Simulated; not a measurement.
Crystal: AlRh.

```
Rh Al
1.0
     2.97732    0.00000    0.00000
     0.00000    2.97732    0.00000
     0.00000    0.00000    2.97732
Rh Al
1 1
Direct
  0.50000 0.50000 0.50000
  0.00000 0.00000 0.00000
```

The cell comes from a database or a generator and needn't be the stable form of this composition.

Base run:

| Quantity | Value |
| --- | --- |
| Program | unnamed code |
| Functional | PBEsol |
| Potentials or basis | built-in PAW |
| Cutoff | 420 eV |
| Density cutoff | 1680 eV |
| k mesh | 7 × 7 × 7 |
| Occupations | fermi-dirac, width 0.05 eV |
| Spin | spin-orbit coupling, no magnetisation |

Its results: band gap on the k mesh none (metal or under the smearing width); pressure -1.3 GPa.

Question: The run is repeated on the same cell with these changes: functional from PBEsol to LDA. What comes out?

Answer: Band gap on the k mesh none (metal or under the smearing width); pressure -6.3 GPa.

LDA binds more tightly than PBEsol, so the same cell stands under less pressure.

Caveats: the PAW data sets come from PBE, with cores solved anew for the run's functional, which leaves a small shift of forces and pressure.

Not every run made on this cell is shown here.

Wall time of the runs with 2 atoms in the input: LDA band structure with spin-orbit coupling, 4 s; PBEsol band structure with spin-orbit coupling, 4.9 s. They ran on 2 threads of Arm Neoverse V2. This isn't a like-for-like benchmark. The hosts were shared, and the program was a development build.
